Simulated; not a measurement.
Input and command of a plane-wave DFT calculation:

```yaml
crystal:
  lattice:
    - [2.7266616853, 0.0, -0.0088125883]
    - [0.0, 5.0461570262, 0.0]
    - [-2.7103519712, 0.0, 5.055068843]
  atoms:
    - { symbol: W, position: [0.0, 0.5, 0.0] }
    - { symbol: W, position: [0.0, 0.0, 0.5] }
    - { symbol: O, position: [0.7195144486, 0.7195461364, 0.2195143046] }
    - { symbol: O, position: [0.2804855514, 0.2195461364, 0.2804856954] }
    - { symbol: O, position: [0.2804855514, 0.2804538636, 0.7804856954] }
    - { symbol: O, position: [0.7195144486, 0.7804538636, 0.7195143046] }
basis:
  ecutwfc: 420
kpoints:
  mp_grid: { grid: [14, 8, 14] }
hamiltonian:
  xc: pbe
scf:
  occupations: { method: gaussian, width: 0.1 }
output:
  forces: true
  stress: true
  eigenvalues: true
relax:
  adjacent_minimum: "off"
  f_tol: 0.01
  max_steps: 30
  cell: { stress_tol: 0.1, fix: [volume] }
```

```bash
dft run input.yaml --threads 1 --pin off --max-ram 2560MiB --backend cpu --events-out ev --progress --plain --runs-dir out
```

Processor: AMD EPYC (Zen 3), 1 thread, on a host shared with other jobs.

Estimate time, memory and problem size.

About 3.2 min on 1 thread of AMD EPYC (Zen 3), with other jobs on the host, peak memory 0.77 GiB. It solves 32 bands at 320 k points (the mesh reduced by the symmetry that the task leaves, which can be less than the crystal's) with about 1357 plane waves, in 18 SCF iterations over 4 ionic steps.
